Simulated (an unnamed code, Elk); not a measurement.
**Where the states of In lie**

```cif
data_structure
_symmetry_space_group_name_H-M 'R-3m:H'
_symmetry_Int_Tables_number 166
_cell_length_a 3.3393
_cell_length_b 3.3393
_cell_length_c 24.6224
_cell_angle_alpha 90.000
_cell_angle_beta 90.000
_cell_angle_gamma 120.000
_cell_volume 237.77
loop_
_atom_site_label
_atom_site_type_symbol
_atom_site_symmetry_multiplicity
_atom_site_Wyckoff_symbol
_atom_site_fract_x
_atom_site_fract_y
_atom_site_fract_z
_atom_site_occupancy
In1 In 3 a 0.00000 0.00000 0.00000 1
In2 In 6 c 0.00000 0.00000 0.77801 1
```

The runs use the primitive cell with vectors (1.670, 0.964, 8.207), (-1.670, 0.964, 8.207), (0.000, -1.928, 8.207) Å, to which the k mesh refers.

The structure is trigonal, space group R-3m (No. 166). The conventional cell has a = 3.339 Å, b = 3.339 Å, c = 24.622 Å, α = 90.00°, β = 90.00°, γ = 120.00°. In (site symmetry -3m) has 12 In at 3.34 to 3.35 Å as nearest neighbours. Around In (site symmetry 3m) lie 12 In at 3.34 to 3.35 Å.

Structure from Materials Project entry mp-1184502 (possibly hypothetical), not relaxed further.

Spin–orbit coupling is left out, though it moves levels of the heavy atoms by tenths of an eV or more.

Theory: DFT, PBE, all-electron APW+lo, Dirac cores, scalar-relativistic bands in Elk 11.2.3 with local patches.

The runs use a Γ-centred 11×11×11 k mesh, Fermi–Dirac smearing of 0.0272 eV, R·Kmax = 8 on the mean sphere radius, lmax = 10, no spin polarisation; the unnamed code's LAPW agrees with Elk's plain run of this crystal in finding no gap (where the two part, Elk's levels and gaps are left out).

States per eV and cell, averaged over 0.6 eV, from -5.5 to 3.5 eV, with energies (bin centres) from the Fermi level; empty bins are left out. The partial columns, the largest 4 alone, are parts inside the muffin-tin spheres by angular momentum, or the part between the spheres (interstitial), summed over atoms of an element.

```tsv
E (eV)	total	interstitial	In p	In s	In d
-5.3	1.12	0.54	0.11	0.45	0.02
-4.8	1.16	0.55	0.12	0.47	0.03
-4.2	1.15	0.52	0.12	0.48	0.03
-3.6	1.02	0.45	0.11	0.43	0.02
-3.0	1.24	0.54	0.14	0.53	0.03
-2.4	0.92	0.42	0.14	0.34	0.02
-1.9	0.87	0.48	0.25	0.12	0.02
-1.3	1.58	0.86	0.46	0.21	0.04
-0.7	1.43	0.75	0.41	0.22	0.04
-0.1	1.36	0.71	0.39	0.21	0.04
0.5	1.44	0.74	0.43	0.21	0.05
1.0	1.46	0.76	0.45	0.18	0.06
1.6	1.67	0.87	0.53	0.19	0.07
2.2	1.58	0.82	0.52	0.15	0.07
2.8	1.68	0.87	0.57	0.14	0.08
3.3	1.84	0.96	0.64	0.13	0.10
```

(1) Which of the resolved shells contributes most within 0.3 eV of the Fermi level?

(2) Where is the centre of the filled In d states between -15 eV and the top of the filled states?

Answers

(1) In p, with 29 % of all states there; In s follows with 15 %.

(2) -14.43 eV from the Fermi level.

Wall times with 3 atoms in the input: unnamed code, 2.3 min on one thread of AMD EPYC 7B13 (Zen 3). The hosts were shared with other jobs. The unnamed code was a development build.
